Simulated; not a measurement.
# PbO: stiffness from a series of strains

```yaml
crystal:
  lattice:
    - [3.97440, 0.00000, 0.00000]
    - [0.00000, 3.97440, 0.00000]
    - [0.00000, 0.00000, 5.02200]
  atoms:
    - { symbol: Pb, position: [0.00000, 0.50000, 0.23510] }
    - { symbol: Pb, position: [0.50000, 0.00000, 0.76490] }
    - { symbol: O, position: [0.00000, 0.00000, 0.00000] }
    - { symbol: O, position: [0.50000, 0.50000, 0.00000] }
```

Atom numbers follow the list: Pb1, Pb2, O3, O4.

The cell is a measured one (Crystallography Open Database entry 9012700); the temperature and pressure of the measurement aren't taken into account, and nothing was relaxed.

Spin–orbit coupling is left out, though it moves levels of the heavy atoms by tenths of an eV or more.

These are results of DFT, LDA, all-electron LAPW, scalar-relativistic, not measurements.

The runs use a Γ-centred 7×7×6 k mesh, Fermi–Dirac smearing of 0.03 eV, basis error target 1 meV/atom, no spin polarisation.

The strain is applied along the Cartesian axes of the cell as listed (γ is the engineering shear, twice εxy = εyz = εzx). Fractional coordinates are held (clamped ions).

σ is the change of stress from the unstrained cell, whose pressure is -1.80 GPa (positive in compression); in σ tension is positive, so slopes are stress–strain coefficients at that pressure.

Only quantities that a quadratic follows smoothly over the whole series are listed; rougher ones are left out.

```
      γ  σxy (GPa)  σyz (GPa)
-0.0200      -1.22      -0.85
 0.0000       0.00       0.00
 0.0100       0.59       0.41
 0.0200       1.18       0.81
```

Task: Fit the series and read off the stiffness at zero strain.

Result: Least-squares fits y = p0 + p1 x + p2 x² to the rows give σxy (GPa): p1 = 60, p2 = -45; σyz (GPa): p1 = 41.5, p2 = -50.

Task: One run, at γ = -0.0100, is withheld. Predict its row.

Result: The fits give -0.61, -0.42; the run gave -0.60, -0.42.

Run times: 5 timed runs behind this (inputs of 4 atoms) needed 99 s to 2.8 min of wall time each (median 1.7 min), on one thread of Arm Neoverse V2 or Intel Xeon Platinum 8488C (Sapphire Rapids). Launch command: `dft run input.yaml --threads 1 --pin off --max-ram 4096MiB --backend cpu --events-out ev --progress --plain --runs-dir out`. The hosts were shared, and the program was a development build.
